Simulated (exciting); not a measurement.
## NiHg: single point with RPBE

The system is NiHg.

```xyz
2
Lattice="2.9840 0.0000 0.0000 0.0000 2.9840 0.0000 0.0000 0.0000 3.1400" Properties=species:S:1:pos:R:3 pbc="T T T"
Hg    0.0000    0.0000    0.0000
Ni    1.4920    1.4920    1.5700
```

```
Program                                  : exciting sodium
Task                                     : single point
Functional                               : RPBE
Potentials or basis                      : all-electron LAPW+lo, shipped species files, valence relativity iora*
rgkmax                                   : 9
k mesh                                   : 9 × 9 × 9
Occupations                              : gaussian, width 0.1 eV
Spin                                     : collinear spin, ferromagnetic start
outputlevel                              : normal
reducebf                                 : 0.5
gmaxvr (cutoff of density and potential) : 14 1/bohr
lmaxapw (and lmaxmat)                    : 10
lmaxvr                                   : 8
nempty                                   : 24
Valence relativity                       : iora*
epsengy                                  : 1e-05 Ha
epspot                                   : 1e-05 Ha
maxscl                                   : 90
Muffin-tin radii                         : Hg 2.3, Ni 2.0 bohr
```

```
Band gap on the k mesh                            : none (metal or under the smearing width)
Net moment                                        : 0.00 μB per cell
All electrons inside the program's atomic spheres : Hg 77.74; Ni 26.39 (radii Hg 2.3, Ni 2.0 bohr)
Density of states at the Fermi level              : 1.09 states/eV per cell
```

Levels at points of the mesh, in eV from the Fermi level:
Spin up:
| k point | band 14 | band 15 | band 16 | band 17 | band 18 | band 19 | band 20 | band 21 |
| --- | --- | --- | --- | --- | --- | --- | --- | --- |
| (0.00, 0.00, 0.00) | -1.57 | -0.78 | -0.78 | -0.77 | 5.20 | 6.87 | 6.87 | 11.79 |
Spin down:
| k point | band 13 | band 14 | band 15 | band 16 | band 17 | band 18 | band 19 | band 20 | band 21 | band 22 |
| --- | --- | --- | --- | --- | --- | --- | --- | --- | --- | --- |
| (0.00, 0.00, 0.00) | -1.72 | -1.57 | -0.78 | -0.78 | -0.77 | 5.20 | 6.87 | 6.87 | 11.79 | 14.19 |

Wall time 7 min on 1 thread of Arm Neoverse V2, with other jobs on the host, peak memory 0.16 GiB.

Caveat: the log's total energy holds no entropy term; the free energy is that total less TS from the occupations; the starting moments collapsed, and a magnetic state may lie lower. The run has no spin-orbit coupling, so splittings on Hg are missing.
